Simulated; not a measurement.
# MgRh: strain energy, fitted

MgRh, Pm-3m, a = 3.083 Å. The structure is a COD entry; whether it is the stable form wasn't checked. The program: PBEsol, PAW, 420 eV, Γ-centred 16×16×16 mesh on 2 atoms, Gaussian smearing 0.10 eV; no spin polarisation. Series: uniaxial strain along c, with a, b and atoms relaxed; x is the strain in per cent. y is the free energy over the unstrained cell, V0 = 14.647 Å³/atom.

| x (%) | y (meV/atom) |
| --- | --- |
| -4.5 | ? |
| -3.0 | 5.11 |
| -1.5 | 1.20 |
| 0.0 | 0.00 |
| 1.5 | 1.05 |
| 3.0 | 3.98 |
| 4.5 | 8.51 |

**Question.** Fit y = c2 x² + c3 x³ to the other rows, turn c2 into a modulus, and predict the missing energy.

**Answer.** Least squares on the rows shown. y = 0.5073 x² − 0.01959 x³. In eV per unit strain² c2 is 5.073; this is Young's modulus along the axis (E = ½ Y V0 ε²): 2 × 5.073 × 160.2 / (14.647) = 111 GPa. At x = -4.5 the fit asked for gives 12.06 meV/atom. The run gave 12.21 meV/atom, so the fit is 0.15 meV/atom too low, 1.2 % of the span of the series, against an rms of 0.03 meV/atom on the fitted rows. The row lies outside the fitted range. With a term in x⁴ added, a fit to the same known rows predicts 12.33 meV/atom, a smaller miss on the other side.

Wall time of the runs with 2 atoms in the input, where recorded: PBEsol single point, 4.6 s; PBEsol cell relaxation (6 runs), 36 to 53 s each. They ran on one thread of Arm Neoverse V1. Each time covers all that its run computed. The hosts were shared with other jobs. The program was a development build.
